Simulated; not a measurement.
# TaO2: how the energy converges with the cutoff

TaO2, P4_2/mnm, a = 5.007 Å, c = 2.876 Å. The structure is a Materials Project entry; whether it is the stable form wasn't checked. The program: r2SCAN, PAW, cutoff varied, Γ-centred 8×8×12 mesh on 6 atoms, Gaussian smearing 0.10 eV; no spin polarisation. Single points at one geometry, the cutoff alone changed; ΔE is the energy at zero smearing over the run at 850 eV. The runs up to 460 eV lie under the cutoff recommended for these PAW datasets.

```
cutoff (eV)  ΔE (meV/atom)
        150       16104.20
        200        4387.11
        250        1167.87
        300         286.39
        350          57.88
        380          21.76
        460           5.18
        500           4.43
        520           3.97
        600              ?
        700           0.57
```

Task: Assume ΔE falls exponentially with the cutoff, fit y = ln ΔE against x, the cutoff in eV, to the other rows, and predict the missing value.

Result: y = 9.687, 8.386, 7.063, 5.657, 4.058, 3.080, 1.645, 1.488, 1.379, -0.562. Means x = 381.0, y = 4.1881; Σ(Δx)² = 252290, ΣΔxΔy = -4948; the slope is their ratio. y = 11.66 − 0.01961 x, a factor of ten per 117 eV. At 600 eV this gives ΔE = 0.90 meV/atom. The run gave 1.88, a ratio of 0.48. Between neighbouring rows the decay runs from a factor of ten per 71 eV to one per 589 eV, so one exponential is only a rough guide.

Run times: 12 of the runs behind this (r2SCAN single point; inputs of 6 atoms) took 16 s to 2.1 min of wall time each (median 39 s), on one thread of Intel Xeon at 2.5 GHz (Skylake/Cascade Lake). Launch command: `dft run input.yaml --threads 1 --pin off --max-ram 2560MiB --backend cpu --events-out ev --progress --plain --runs-dir out`. The hosts were shared with other jobs. The program was a development build.
